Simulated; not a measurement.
## PbS with yttrium replacing Pb: Gradients around a point defect

Defect: yttrium replacing Pb, cell charge +1, 24 atoms; a supercell of PbS (space group Cmcm) built from a Materials Project structure (computed, not necessarily an observed phase), with all atoms left at the host's positions.

Space group Amm2 (No. 38); a = 8.5586, b = 12.4797, c = 11.9826 Å.

```
site  Wyckoff  site symmetry       x       y       z
   Y       2b            mm2  0.5000  0.5000  0.7028
 Pb2       2a            mm2  0.0000  0.5000  0.7028
 Pb3       4e            m..  0.5000  0.6667  0.2028
 Pb4       4d            m..  0.0000  0.6667  0.2028
 Pb7       4c            .m.  0.7500  0.5000  0.9639
 Pb9       8f              1  0.7500  0.6667  0.4639
 S13       2b            mm2  0.5000  0.5000  0.4785
 S14       2a            mm2  0.0000  0.5000  0.4785
 S15       4e            m..  0.5000  0.6667  0.9785
 S16       4d            m..  0.0000  0.6667  0.9785
 S19       4c            .m.  0.7500  0.5000  0.1881
 S21       8f              1  0.7500  0.6667  0.6881
```

One atom of each set is listed; the run and its k-mesh use a cell of 24 atoms with edges of 8.65, 11.98, 8.56 Å.

Method: Kohn–Sham DFT, PBE, plane waves and PAW, scalar-relativistic, 420 eV cutoff, Γ-centred 3×3×2 k-points, Fermi–Dirac smearing 0.01 eV, cell charge +1.

Conventions: |V_zz| ≥ |V_yy| ≥ |V_xx|, η = (V_xx − V_yy)/V_zz, C_Q = eQV_zz/h.

Moments used: Q(33S) = -69.40 mb. A dash for C_Q marks nuclei without such a moment.

The last gradient column comes from a run on the pure host: its own cell of 4 atoms at the same lattice, PBE, 8×8×8 k-points, atoms as given. Small differences can come from the two k-meshes.

Task: List the sites by distance from the defect with their parameters.

Result: The run is not spin-polarised.

```json
{"site": "Y", "atoms alike": "1", "distance (Å)": "0.00", "to the next image (Å)": "8.56", "V_zz (10²¹ V/m²)": "3.21", "η": "0.30", "C_Q (MHz)": "–", "V_zz (η) in the pure host": "Pb -23.2 (0.12)"}
{"site": "S13", "atoms alike": "1", "distance (Å)": "2.69", "to the next image (Å)": "7.06", "V_zz (10²¹ V/m²)": "-4.15", "η": "0.09", "C_Q (MHz)": "6.96", "V_zz (η) in the pure host": "-0.43 (0.86)"}
{"site": "S21", "atoms alike": "4", "distance (Å)": "2.99", "to the next image (Å)": "6.75", "V_zz (10²¹ V/m²)": "-1.26", "η": "0.67", "C_Q (MHz)": "2.12", "V_zz (η) in the pure host": "-0.43 (0.86)"}
{"site": "Pb7", "atoms alike": "2", "distance (Å)": "3.79", "to the next image (Å)": "7.14", "V_zz (10²¹ V/m²)": "-26.8", "η": "0.13", "C_Q (MHz)": "–", "V_zz (η) in the pure host": "-23.2 (0.12)"}
{"site": "S15", "atoms alike": "2", "distance (Å)": "3.90", "to the next image (Å)": "4.95", "V_zz (10²¹ V/m²)": "1.25", "η": "0.09", "C_Q (MHz)": "-2.10", "V_zz (η) in the pure host": "-0.43 (0.86)"}
{"site": "Pb9", "atoms alike": "4", "distance (Å)": "4.13", "to the next image (Å)": "5.63", "V_zz (10²¹ V/m²)": "-19.62", "η": "0.17", "C_Q (MHz)": "–", "V_zz (η) in the pure host": "-23.2 (0.12)"}
{"site": "Pb3", "atoms alike": "2", "distance (Å)": "4.16", "to the next image (Å)": "6.34", "V_zz (10²¹ V/m²)": "-21.0", "η": "0.14", "C_Q (MHz)": "–", "V_zz (η) in the pure host": "-23.2 (0.12)"}
{"site": "Pb2", "atoms alike": "1", "distance (Å)": "4.28", "to the next image (Å)": "4.28", "V_zz (10²¹ V/m²)": "-26.3", "η": "0.01", "C_Q (MHz)": "–", "V_zz (η) in the pure host": "-23.2 (0.12)"}
{"site": "S14", "atoms alike": "1", "distance (Å)": "5.05", "to the next image (Å)": "5.05", "V_zz (10²¹ V/m²)": "-0.54", "η": "0.50", "C_Q (MHz)": "0.900", "V_zz (η) in the pure host": "-0.43 (0.86)"}
{"site": "Pb4", "atoms alike": "2", "distance (Å)": "5.97", "to the next image (Å)": "5.97", "V_zz (10²¹ V/m²)": "-27.8", "η": "0.08", "C_Q (MHz)": "–", "V_zz (η) in the pure host": "-23.2 (0.12)"}
{"site": "S19", "atoms alike": "2", "distance (Å)": "6.20", "to the next image (Å)": "6.53", "V_zz (10²¹ V/m²)": "1.03", "η": "0.32", "C_Q (MHz)": "-1.73", "V_zz (η) in the pure host": "-0.43 (0.86)"}
```

The nearest sites are listed, then the nearest (where missing) and the farthest of each element: 11 of 12 sites, with |V_zz| up to 0.48 on the others.

Against the pure host, among the host's own atoms, the gradient tensor moves most on Pb4 at 5.97 Å, by 5.01 along its most changed direction (V_zz from -23.2 to -27.8); on S19, the farthest listed (6.20 Å), it moves by 0.64. On S13, S15 and S19 the largest value lies along another axis than in the host, so the two V_zz can't be compared directly.

The impurity has 5 S at 2.69–2.99 Å.

The defect repeats with the cell of 24 atoms, so it feels its images. Pb2, S14, Pb4 and S19 lie about as near to a second image as to the first, so V_zz and η there (zeros too) aren't those beside a lone defect. A uniform background compensates the cell's charge. Spin–orbit coupling is left out, which by the program's warning shifts gradients at and beside heavy atoms such as Pb by some per cent, and by up to a factor of two. The neighbours have not yet relaxed around the defect (largest force 1.0 eV/Å), and relaxing can change the values around it severalfold.

Time and hardware: of two timed runs behind this (inputs of 4 to 24 atoms), the shorter needed 25 s of wall time and the longer 74 s, on one thread of Arm Neoverse V2 or Intel Xeon Platinum 8488C (Sapphire Rapids). Launch command: `dft run input.yaml --threads 1 --pin off --max-ram 3072MiB --backend cpu --events-out ev --progress --plain --runs-dir out`. The machines were shared, and the program was a development build.
